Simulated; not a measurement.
# MgSe: a single-point run

Aim: a sound single-point run of MgSe. The structure is shown as the input types it.

The COD entry's cell or inner coordinates are ideal or old and differ from later refinements, so a difference from it is no clean test against experiment.

Program: an electronic-structure code. Level of theory: DFT, PBE, all-electron PAW with datasets made for the crystal, scalar-relativistic. These are calculated values, not measurements.

### 1 The system as given

The structure is cubic, space group Fm-3m (No. 225). The conventional cell has a = 5.451 Å, b = 5.451 Å, c = 5.451 Å, α = 90.00°, β = 90.00°, γ = 90.00°. Mg (site symmetry m-3m) is surrounded by 6 Se at 2.73 Å. Around Se (site symmetry m-3m) lie 6 Mg at 2.73 Å.

Structure file:

```cif
data_structure
_symmetry_space_group_name_H-M 'Fm-3m'
_symmetry_Int_Tables_number 225
_cell_length_a 5.4510
_cell_length_b 5.4510
_cell_length_c 5.4510
_cell_angle_alpha 90.000
_cell_angle_beta 90.000
_cell_angle_gamma 90.000
_cell_volume 161.97
loop_
_atom_site_label
_atom_site_type_symbol
_atom_site_symmetry_multiplicity
_atom_site_Wyckoff_symbol
_atom_site_fract_x
_atom_site_fract_y
_atom_site_fract_z
_atom_site_occupancy
Mg1 Mg 4 a 0.00000 0.00000 0.00000 1
Se1 Se 4 b 0.50000 0.00000 0.00000 1
```

### 2 The calculation

Input file input.yaml:

```yaml
crystal:
  lattice:
    - [0.0, 2.7255, 2.7255]
    - [2.7255, 0.0, 2.7255]
    - [2.7255, 2.7255, 0.0]
  atoms:
    - { symbol: Mg, position: [0.0, 0.0, 0.0] }
    - { symbol: Se, position: [0.5, 0.5, 0.5] }
kpoints:
  mp_grid: { grid: [8, 7, 9] }
  band_path:
    path:
      - [0.0, 0.0, 0.0]
      - [0.5, 0.0, 0.5]
      - [0.625, 0.25, 0.625]
      - [0.375, 0.375, 0.75]
      - [0.0, 0.0, 0.0]
      - [0.5, 0.5, 0.5]
      - [0.5, 0.25, 0.75]
      - [0.5, 0.0, 0.5]
    npoints: 8
scf:
  occupations: { method: fermi_dirac, width: 0.02 }
  max_iter: 50
hamiltonian:
  xc: pbe
  pseudopotentials: { kind: all_electron, datasets: crystal }
output:
  forces: true
  stress: true
  eigenvalues: true
  efg: { contact_densities: true }
```

The run is started by

```console
$ dft run input.yaml --threads 1 --pin off --max-ram 2048MiB --backend cpu --events-out ev --progress --plain --runs-dir out
```

**Question.** How will this run end, and is anything wrong with its input?

This run ends as converged, with warnings (crystal datasets made, symmetry narrowed by mesh). Its log warns: «crystal.symmetry: narrowed to the stabiliser of the k-point mesh — unitary ops 48 → 2; excluded 46 operations that carry a point of the 8×7×9 mesh (shift [0, 0 ...»

Look at the input: kpoints.mp_grid.grid is [8, 7, 9]. The risk: uneven k-mesh. It still converged here, which does not make the setting sound.

To check: set kpoints.mp_grid.grid to [8, 8, 8].

Time and hardware: of two timed runs behind this (inputs of 2 atoms), the shorter took 5 s of wall time and the longer 12 s, on one thread of Arm Neoverse V1. The hosts were shared, so the times are rough. The program was a development build.
